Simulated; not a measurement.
Here is a calculation.

The input input.yaml:

```yaml
crystal:
  lattice:
    - [2.865, 0.0, 0.0]
    - [0.0, 4.645, 0.0]
    - [0.0, 0.0, 4.045]
  atoms:
    - { symbol: Ru, position: [0.492755, 0.491338, 0.150722] }
    - { symbol: Ru, position: [0.015661, -0.009828, 0.849632] }
    - { symbol: B, position: [0.490295, 0.691987, 0.641796] }
    - { symbol: B, position: [0.495565, 0.312842, 0.640262] }
    - { symbol: B, position: [0.006081, 0.193174, 0.350591] }
    - { symbol: B, position: [-0.004739, 0.818713, 0.371125] }
hamiltonian:
  xc: pbe
  pseudopotentials: { kind: paw }
kpoints:
  mp_grid: { grid: [9, 6, 7] }
scf:
  occupations: { method: fermi_dirac, width: 0.05 }
output:
  forces: true
  stress: true
  eigenvalues: true
```

Potentials or basis: built-in PAW.

Command:

```console
$ dft run input.yaml --threads 2 --pin off --max-ram 5120MiB --backend cpu --events-out ev --progress --plain --runs-dir out
```

Question: What does it give for the largest force?

Answer: 1.632 eV/Å.

Question: What does it give for the pressure?

Answer: 3.1 GPa.

Question: Estimate the band gap on the k mesh.

Answer: None (metal or under the smearing width).

Forces on the atoms (eV/Å):
```
Ru   0.094  0.941  0.388
Ru  -0.558  1.200 -0.045
B    0.468  0.043 -0.504
B    0.251 -0.878 -0.164
B   -0.268  0.163  1.036
B    0.012 -1.469 -0.710
```

The PBE single point behind this (6 atoms in its input) took 13 s of wall time on 2 threads of Intel Xeon at 2.7 GHz, with a peak memory of 0.56 GiB. The host was shared with other jobs. The program was a development build.
